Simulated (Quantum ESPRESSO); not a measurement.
Crystal: HfCo.

```
Hf Co
1.0
     3.16400    0.00000    0.00000
     0.00000    3.16400    0.00000
     0.00000    0.00000    3.16400
Hf Co
1 1
Direct
  0.50000 0.50000 0.50000
  0.00000 0.00000 0.00000
```

| Property | Result |
| --- | --- |
| Program | Quantum ESPRESSO 7.5 |
| Task | single point |
| Functional | PBE |
| Potentials or basis | SSSP 1.3 efficiency PBE |
| Cutoff | 816 eV |
| Density cutoff | 5987 eV |
| k mesh | 8 × 8 × 8 |
| Occupations | fermi-dirac, width 0.05 eV |
| Spin | collinear spin, ferromagnetic start |
| Starting moments | [0.0, 2.0] μB |

On this cell: pressure 0.9 GPa; largest force zero by symmetry; net moment 0.90 μB per cell; site moments Hf -0.07; Co +1.08 μB; band gap on the k mesh none (metal or under the smearing width).

The same run follows on a disturbed copy (atoms moved at random, drawn with an rms of 0.05 Å):

```
CELL_PARAMETERS angstrom
3.16400 0.00000 0.00000
0.00000 3.16400 0.00000
0.00000 0.00000 3.16400
ATOMIC_POSITIONS crystal
Hf 0.50219 0.49562 0.50470
Co 0.99985 0.00587 0.00876
```

Q: What changes?

A: The energy (extrapolated to zero smearing) moves by +1.6 meV/atom; pressure 0.9 GPa; largest force 0.172 eV/Å; net moment 0.90 μB per cell; site moments Hf -0.07; Co +1.07 μB; band gap on the k mesh none (metal or under the smearing width).

Forces on the atoms (eV/Å):
```
Hf  -0.036  0.156  0.062
Co   0.036 -0.156 -0.062
```

Time and hardware: of two timed runs behind this (PBE single point; inputs of 2 atoms), the shorter took 2 min of wall time and the longer 12 min, on one thread of Arm Neoverse V2. Launch command of the longer: `OMP_NUM_THREADS=1 pw.x -in pw.in > pw.out`. The hosts were shared with other jobs, which can slow a run.
